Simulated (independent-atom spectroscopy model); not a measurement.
Simulated without chemical shifts from Dirac-Slater cross sections, dipole angular factors and TPP-2M paths; analyser transmission is flat. The TPP-2M gap parameter is set to 0, which shortens the paths if the solid is an insulator. Listed are full shells bound by more than 14 eV, with kinetic energy above 150 eV and area above 1 % of the strongest (a doublet is listed only if both partners pass the cuts on binding and kinetic energy, and then whole if its stronger partner passes 1 %); Auger lines and the 2s levels of N, O and F are left out, and shallow levels are bands in real solids. Conditions: photon energy 1486.7 eV, 60° between source and analyser; density 5.542 g/cm³.

Problem. Which composition gives this spectrum?

| binding energy (eV) | relative intensity |
| --- | --- |
| 14.8 | 2.8 |
| 17.0 | 1.4 |
| 30.3 | 1.5 |
| 41.7 | 12.2 |
| 63.9 | 7.8 |
| 89.9 | 23.1 |
| 92.6 | 16.0 |
| 109.8 | 2.4 |
| 141.2 | 17.7 |
| 146.2 | 9.2 |
| 178.6 | 17.7 |
| 192.0 | 8.6 |
| 204.7 | 8.7 |
| 253.5 | 7.1 |
| 405.2 | 32.2 |
| 411.9 | 22.1 |
| 618.4 | 20.4 |
| 652.6 | 9.8 |
| 772.0 | 6.6 |
| 780.5 | 100.0 |
| 795.7 | 68.0 |
| 1063.0 | 33.2 |
| 1137.0 | 13.4 |
| 1293.0 | 6.9 |

In this model the signal per atom, relative to the largest, is 1.00 for the peak at 780.5, 0.177 for the peak at 141.2, 0.643 for the peak at 405.2.

A. Ba₃Cd₂As₄
B. BaCd₂As₂
C. Ba₂CdAs₂
D. Ba₂Cd₂As₃

Solution. C. Assignments: 14.8 Ba 5p3/2, 17.0 Ba 5p1/2, 30.3 Ba 5s, 41.7 As 3d, 63.9 Cd 4p, 89.9 Ba 4d5/2, 92.6 Ba 4d3/2, 109.8 Cd 4s, 141.2 As 3p3/2, 146.2 As 3p1/2, 178.6 Ba 4p3/2, 192.0 Ba 4p1/2, 204.7 As 3s, 253.5 Ba 4s, 405.2 Cd 3d5/2, 411.9 Cd 3d3/2, 618.4 Cd 3p3/2, 652.6 Cd 3p1/2, 772.0 Cd 3s, 780.5 Ba 3d5/2, 795.7 Ba 3d3/2, 1063.0 Ba 3p3/2, 1137.0 Ba 3p1/2, 1293.0 Ba 3s. Intensity over signal per atom gives Ba 100.0/1.00 ≈ 100, As 17.7/0.177 ≈ 100, Cd 32.2/0.643 ≈ 50, in the ratio 2 : 2 : 1.
